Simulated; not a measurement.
## How the field gradients follow the size of the cell in Ti5Ge3

Reference cell: a COD entry, ions relaxed with PBE at fixed cell.

Space group P6_3/mcm (No. 193); a = 7.5370, c = 5.2230 Å, γ = 120.00°.

| site | Wyckoff | site symmetry | x | y | z |
| --- | --- | --- | --- | --- | --- |
| Ti1 | 4d | 3.2 | 0.3333 | 0.6667 | 0.0000 |
| Ti5 | 6g | m2m | 0.2498 | 0.0000 | 0.2500 |
| Ge | 6g | m2m | 0.6102 | 0.0000 | 0.2500 |

One atom of each set is listed.

All values are calculated (DFT, PBE, plane waves and PAW, scalar-relativistic, 420 eV cutoff, Γ-centred 6×6×7 k-points, Fermi–Dirac smearing 0.05 eV), not measured.

The cell is scaled uniformly, and the ions relax again at each size.

(1) How do the gradients (10²¹ V/m²) respond?

With no gap above 0.1 eV, as in a metal, the gradients converge slowly in k; expect changes of a tenth or more on a denser mesh.

## Answers

(1) 

| V/V₀ | Ti1 V_zz (η) | Ti5 V_zz (η) | Ge V_zz (η) |
| --- | --- | --- | --- |
| 0.94 | -1.45 (0.00) | -3.99 (0.11) | 8.46 (0.72) |
| 0.96 | -1.56 (0.00) | -3.97 (0.10) | 8.25 (0.70) |
| 0.98 | -1.66 (0.00) | -3.93 (0.09) | 8.06 (0.68) |
| 1.00 | -1.73 (0.00) | -3.88 (0.09) | 7.87 (0.65) |
| 1.02 | -1.81 (0.00) | -3.83 (0.08) | 7.70 (0.63) |
| 1.04 | -1.86 (0.00) | -3.80 (0.08) | 7.53 (0.60) |
| 1.06 | -1.92 (0.00) | -3.78 (0.08) | 7.32 (0.58) |

Logarithmic slopes d ln|V_zz|/d ln V over the series: Ti1 2.3, Ti5 -0.5, Ge -1.2. Point charges on a uniformly scaled lattice would give −1; atoms that shift within the cell as it changes, and charge that moves in the bonds, make the difference.

Cost: 7 timed runs behind this (inputs of 16 atoms) took 28 to 46 s of wall time each (median 40 s), on 4 threads of Intel Xeon Platinum 8375C (Ice Lake). Launch command: `dft run input.yaml --threads 4 --pin off --max-ram 8192MiB --backend cpu --events-out ev --progress --plain --runs-dir out`. The hosts were shared with other jobs. The program was a development build.
